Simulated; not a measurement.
The cell is LuCuTe2 (P-3m1) from a database structure; cell and atoms were relaxed with r2SCAN. Space group P-3m1 (No. 164), trigonal; a = 4.193 Å, c = 6.633 Å in the conventional setting, 25.25 Å³ an atom. Lu is surrounded by 6 Te at 3.01 Å; Cu is surrounded by 6 Te at 2.86 Å; Te is surrounded by 3 Cu at 2.86 Å and 3 Lu at 3.01 Å.

```
Lu Cu Te
1.0
     4.19328    0.00000    0.00000
    -2.09664    3.63149    0.00000
     0.00000    0.00000    6.63306
Lu Cu Te
1 1 2
Direct
  0.00000 0.00000 0.00000
  0.00000 0.00000 0.50000
  0.33333 0.66667 0.27078
  0.66667 0.33333 0.72922
```

4 runs of a plane-wave code on this cell differ in the functional (and in the settings that go with it). Levels are in eV from each run's valence top; v1 is the last filled band, c1 the first empty one.

Run A, mean stress -5.0 GPa (compression positive):

| point | v2 | v1 | c1 | c2 |
| --- | --- | --- | --- | --- |
| Γ | -0.75 | -0.36 | 1.48 | 1.86 |
| M | -1.67 | -1.06 | 0.39 | 2.30 |
| K | -1.56 | -1.56 | 0.63 | 2.98 |
| A | 0.00 | 0.00 | 1.07 | 1.47 |
| L | -0.57 | -0.57 | 0.24 | 1.43 |
| H | -1.08 | -1.08 | 1.93 | 2.10 |

Run B, mean stress +0.9 GPa (compression positive):

| point | v2 | v1 | c1 | c2 |
| --- | --- | --- | --- | --- |
| Γ | -0.63 | -0.21 | 2.64 | 2.87 |
| M | -1.96 | -1.25 | 1.11 | 3.43 |
| K | -1.95 | -1.95 | 1.65 | 4.10 |
| A | 0.00 | 0.00 | 2.05 | 2.45 |
| L | -0.70 | -0.66 | 1.04 | 2.42 |
| H | -1.23 | -1.23 | 2.98 | 3.08 |

Run C, mean stress -0.1 GPa (compression positive):

| point | v2 | v1 | c1 | c2 |
| --- | --- | --- | --- | --- |
| Γ | -0.84 | -0.44 | 2.09 | 2.23 |
| M | -1.52 | -1.02 | 0.67 | 2.83 |
| K | -1.47 | -1.47 | 1.08 | 3.40 |
| A | 0.00 | 0.00 | 1.54 | 1.83 |
| L | -0.58 | -0.51 | 0.55 | 1.82 |
| H | -1.03 | -1.03 | 2.35 | 2.52 |

Run D, mean stress +0.9 GPa (compression positive):

| point | v2 | v1 | c1 | c2 |
| --- | --- | --- | --- | --- |
| Γ | -0.65 | -0.22 | 3.27 | 3.52 |
| M | -2.05 | -1.31 | 1.74 | 4.09 |
| K | -2.03 | -2.03 | 2.27 | 4.78 |
| A | 0.00 | 0.00 | 2.67 | 3.09 |
| L | -0.73 | -0.67 | 1.64 | 3.05 |
| H | -1.28 | -1.28 | 3.63 | 3.73 |

Question: Match the runs to LDA, r2SCAN, HSE06, PBE0.

Answer: A is LDA, B is HSE06, C is r2SCAN, D is PBE0. In order of the gap: LDA 0.23, r2SCAN 0.53, HSE06 1.01, PBE0 1.61 eV.

The values are computed, spin-unpolarised, and not measurements.

No spin-orbit coupling is included; it can move band edges with weight on the heavy atoms by tenths of an eV.

The stress of a hybrid is loosely converged in these runs.

The meshes of the hybrids are coarse, so their gaps aren't converged to the digits shown.

Wall time of the runs with 4 atoms in the input: LDA single point, 14 s; PBE band structure, 17 s; PBE relaxation, 17 s; r2SCAN single point, 28 s; r2SCAN relaxation, 45 s; HSE06 single point, 4.4 min; PBE0 single point, 4.5 min. They ran on 2 threads of Arm Neoverse V2. Launch command: `dft run input.yaml --threads 2 --pin off --max-ram 2211MiB --backend cpu --events-out ev --progress --plain --runs-dir out`. This isn't a like-for-like benchmark. The hosts were shared, and the program was a development build.
